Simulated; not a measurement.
# AgO: what symmetry allows forces and stress to be

```
CELL_PARAMETERS angstrom
2.89305 -1.70688 0.02906
2.89305 1.70688 0.02906
-1.58173 0.00000 4.83189
ATOMIC_POSITIONS crystal
Ag 0.99154 0.49419 0.99678
Ag 0.50581 0.00846 0.50322
O 0.92078 0.07922 0.25000
O 0.08186 0.91814 0.75000
```

Computed with DFT PBEsol, scalar-relativistic, plane waves, PAW.

Cutoff 420 eV; k points 14×14×8 on the computed 4-atom cell (Γ-centred); Gaussian smearing, width 0.10 eV; no spin polarisation.

This distorted cell has space group C2, with 2 operations.

**Question.** Without a calculation: in which directions can each atom feel a force?

**Answer.** A force must be left unchanged by every operation that keeps its atom in place, so it lies in the space that those operations leave fixed. Atoms that the group maps onto each other feel forces of one size.
```
atom site symmetry operations at the site equivalent to atom allowed force (Cartesian)
 Ag1              1                       1                   1              any direction
 Ag2              1                       1                   1              any direction
  O3              2                       2                   3   along (0.00, 1.00, 0.00)
  O4              2                       2                   4   along (0.00, 1.00, 0.00)
```

That leaves 5 independent force components of 12, tied by 1 condition that the forces sum to zero, so 4 remain. A relaxation in this cell that keeps the symmetry moves the atoms in these directions alone.

**Question.** And the stress tensor?

**Answer.** It must be invariant under the point group, which leaves 4 independent components: yz, xy vanish.

**Question.** Do the computed values obey this?

**Answer.** Yes. Forces (eV/Å):
```
Ag1  0.483  0.335  0.523
Ag2 -0.483  0.335 -0.523
O3   0.000  1.220  0.000
O4   0.000 -1.889  0.000
```

Stress (GPa, compression positive, xx yy zz yz xz xy): 8.23 17.25 23.64 0.00 10.51 0.00. The program imposes the same operations on density, forces and stress, so this confirms the analysis and is no independent test of the calculation.

Spin polarisation was left out, and a magnetic state may lie lower.

The PBEsol single point behind this (4 atoms in its input) needed 27 s of wall time on one thread (processor not recorded). The command was `dft run input.yaml --threads 1 --pin off --max-ram 1331MiB --backend cpu --events-out ev --progress --plain --runs-dir out`. The program was a development build.
